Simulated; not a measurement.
# Pa: phonons and Grüneisen parameters, part 2 of 2

How does the lattice vibrate, and how do the modes shift with volume? Displacements sample a 2×2×2 mesh. Runs: reference run (LAPW); volume scaled by 0.985 (LAPW); volume scaled by 1.015 (LAPW); mode Grüneisen parameters (LAPW). Companion runs by PAW are cited.

DFT PBEsol. The steps go on from the part before.

## Step 3: Volume scaled by 0.985, LAPW

The input, input.yaml:

```yaml
crystal:
  lattice:
    - [-1.95263802451, 1.95263802451, 1.6108641843]
    - [1.95263802451, -1.95263802451, 1.6108641843]
    - [1.95263802451, 1.95263802451, -1.6108641843]
  atoms:
    - { symbol: Pa, position: [0.0, 0.0, 0.0] }
kpoints:
  mp_grid: { grid: [18, 18, 18] }
scf:
  occupations: { method: fermi_dirac, width: 0.1 }
hamiltonian:
  xc: pbesol
  pseudopotentials: { kind: all_electron, lapw: { basis_error: 0.001 } }
phonons:
  qmesh: [2, 2, 2]
  qpath:
    path:
      - [0.0, 0.0, 0.0]
      - [0.0, 0.0, 0.5]
      - [-0.5, 0.5, 0.5]
      - [0.0, 0.0, 0.0]
      - [0.4201431133, 0.4201431133, -0.4201431133]
      - [-0.4201431133, 0.5798568867, 0.4201431133]
      - [-0.5, 0.5, 0.5]
      - [0.0, 0.0, 0.5]
      - [0.25, 0.25, 0.25]
    npoints: 6
  temperatures: { t_min: 0, t_max: 1000, t_step: 100 }
```

Command:

```console
dft run input.yaml --threads 2 --pin off --max-ram 5120MiB --backend cpu --events-out ev --progress --plain --runs-dir out
```

Standard output (excerpt; [...] marks lines left out):

```text
LAPW: plane waves up to 7.680 Å⁻¹, error target 1.0e-3 eV per atom; small_component_spin mean_spin; Pa in spheres of 1.551 Å, 31 of its electrons in bands, Dirac shells [] (how accurate: hamiltonian.pseudopotentials.lapw.basis_error, Limitations)
band count auto-derived: 25 (N_el = 31.0; filled up to band 16; 20 by the electrons, moments and atoms)
[...]
Pseudopotentials: kind: all_electron
Pseudopotential: Pa, LAPW, valence charge 31, lapw/all_electron/scalar/gaussian/Pa, Koelling and Harmon's equation, gaussian nucleus
Functional definition: PBEsol
[...]
Crystal: 2 atoms, lattice volume = 49.135 Å³
Basis set: ecut = 224.74294303313988 eV, 377 PW (Γ), FFT grids on a1, a1+a2+a3, a3, exchange–correlation at level 2
Bands: 50, of which v1, the nominal top of the filled ones, is band 31 counted from 1 (30 counted from 0)
Symmetry: 8 space group operations
k-points: 775 of 2916
[...]
  symmetry images taken by strict's conditions (phonons.symmetry_images: auto; settled by no image being taken that strict refuses)
  q = [0.0000, 0.0000, 0.0000] (star 1, supercell 1; hermiticity 0.00e0, symmetrization 0.00e0): 0.00 0.00 0.00
  q = [0.0000, 0.0000, -0.5000] (star 2, supercell 2; hermiticity 2.45e-16, symmetrization 8.26e-16): 17.63 59.34 99.05
  q = [0.0000, -0.5000, 0.0000] (star 4, supercell 1; hermiticity 2.45e-16, symmetrization 4.44e-16): 62.17 66.68 117.64
  q = [-0.5000, -0.5000, -0.5000] (star 1, supercell 3; hermiticity 2.45e-16, symmetrization 1.58e-15): 74.81 89.21 89.21
  joined force constants: q→R imaginary residual 0.00e0
  density of states and harmonic sums: on the 26×26×22 q-mesh, interpolated from the force constants of a 2×2×2 supercell (no non-analytic term)
  largest difference from the sums on the solved wave vectors: F 7.83e-2 eV, S 1.11e-4 and C_V 3.23e-5 eV/K
[...]
```

Wall time 10 min (2 threads of AMD EPYC 9R45 (Zen 5), shared host); peak memory 4.5 GiB.

Wavenumbers in cm⁻¹ (negative: unstable):

```csv
q,modes
Γ,0.0 0.0 0.0
N,62.2 66.7 117.6
X,17.6 59.3 99.0
M,74.8 89.2 89.2
```

## Step 4: Volume scaled by 1.015, LAPW

Edit input.yaml of step 3 so:

```diff
@@ -2,5 +2,5 @@
   lattice:
-    - [-1.95263802451, 1.95263802451, 1.6108641843]
-    - [1.95263802451, -1.95263802451, 1.6108641843]
-    - [1.95263802451, 1.95263802451, -1.6108641843]
+    - [-1.97226384231, 1.97226384231, 1.62705485896]
+    - [1.97226384231, -1.97226384231, 1.62705485896]
+    - [1.97226384231, 1.97226384231, -1.62705485896]
   atoms:
```

Command:

```console
dft run input.yaml --threads 2 --pin off --max-ram 5120MiB --backend cpu --events-out ev --progress --plain --runs-dir out
```

Standard output (excerpt; [...] marks lines left out):

```text
LAPW: plane waves up to 7.590 Å⁻¹, error target 1.0e-3 eV per atom; small_component_spin mean_spin; Pa in spheres of 1.566 Å, 31 of its electrons in bands, Dirac shells [] (how accurate: hamiltonian.pseudopotentials.lapw.basis_error, Limitations)
band count auto-derived: 25 (N_el = 31.0; filled up to band 16; 20 by the electrons, moments and atoms)
[...]
[... 3 set-up lines as earlier in the session ...]
[...]
Crystal: 2 atoms, lattice volume = 50.632 Å³
Basis set: ecut = 219.4778203672602 eV, 377 PW (Γ), FFT grids on a1, a1+a2+a3, a3, exchange–correlation at level 2
Bands: 50, of which v1, the nominal top of the filled ones, is band 31 counted from 1 (30 counted from 0)
[... 1 set-up line as earlier in the session ...]
k-points: 775 of 2916
[...]
  symmetry images taken by strict's conditions (phonons.symmetry_images: auto; settled by no image being taken that strict refuses)
  q = [0.0000, 0.0000, 0.0000] (star 1, supercell 1; hermiticity 0.00e0, symmetrization 0.00e0): 0.00 0.00 0.00
  q = [0.0000, 0.0000, -0.5000] (star 2, supercell 2; hermiticity 2.45e-16, symmetrization 1.16e-15): 13.00 59.35 93.85
  q = [0.0000, -0.5000, 0.0000] (star 4, supercell 1; hermiticity 2.45e-16, symmetrization 1.53e-16): 62.23 64.21 113.67
  q = [-0.5000, -0.5000, -0.5000] (star 1, supercell 3; hermiticity 2.45e-16, symmetrization 1.63e-15): 76.79 87.60 87.60
  joined force constants: q→R imaginary residual 0.00e0
  density of states and harmonic sums: on the 24×24×22 q-mesh, interpolated from the force constants of a 2×2×2 supercell (no non-analytic term)
  largest difference from the sums on the solved wave vectors: F 7.47e-2 eV, S 1.07e-4 and C_V 3.23e-5 eV/K
[...]
```

It took 11 min on 2 threads of AMD EPYC 9R45 (Zen 5), shared host; peak memory 4.5 GiB.

Wavenumbers in cm⁻¹ (negative: unstable):

```csv
q,modes
Γ,0.0 0.0 0.0
N,62.2 64.2 113.7
X,13.0 59.4 93.8
M,76.8 87.6 87.6
```

## Step 5: Mode Grüneisen parameters, LAPW

These follow from the three phonon runs above, mode by mode: γ = −d ln ω / d ln V.

| q | wavenumber (cm⁻¹) | γ |
| --- | --- | --- |
| N | 62.2 | -0.03 |
| N | 65.4 | 1.26 |
| N | 115.7 | 1.14 |
| X | 15.4 | 9.96 |
| X | 59.4 | -0.01 |
| X | 96.4 | 1.80 |
| M | 75.9 | -0.87 |
| M | 88.4 ×2 | 0.61 |

## Step 6: Side by side

PAW rows come from companion runs at the same settings.

| run | volume (Å³/atom) | lowest on the mesh (cm⁻¹) | highest on the mesh, without the LO shift (cm⁻¹) | zero-point energy (meV/atom) |
| --- | --- | --- | --- | --- |
| reference run, LAPW | 24.942 | 0.0 | 115.7 | 13.2 |
| volume scaled by 0.985, LAPW | 24.568 | 0.0 | 117.6 | 13.4 |
| volume scaled by 1.015, LAPW | 25.316 | 0.0 | 113.7 | 13.0 |
| reference run, PAW | 24.942 | 0.0 | 115.6 | 13.2 |
| volume scaled by 0.985, PAW | 24.568 | 0.0 | 117.6 | 13.4 |
| volume scaled by 1.015, PAW | 25.316 | 0.0 | 113.5 | 13.0 |

## Step 7: Results

This closing draws on all 2 parts.

| quantity | value |
| --- | --- |
| highest mode on the mesh, without the LO shift (LAPW) | 116 cm⁻¹ |
| mean Grüneisen parameter at 300 K (LAPW) | 1.59 |

No mode on the mesh is unstable; the highest lies at 116 cm⁻¹ by LAPW. Weighted by heat capacity at 300 K the mean Grüneisen parameter of the sampled modes is 1.59, which points to expansion on heating. Some modes have negative γ and soften under compression. PAW differs from LAPW by at most 0.6 cm⁻¹. Each set of modes is computed in the harmonic approximation. Cautions: open f shell, the state may not be the lowest; responses of metals move with mesh and smearing; no spin-orbit coupling on heavy atoms; a very soft zone-boundary mode, near an instability or sensitive to the mesh.
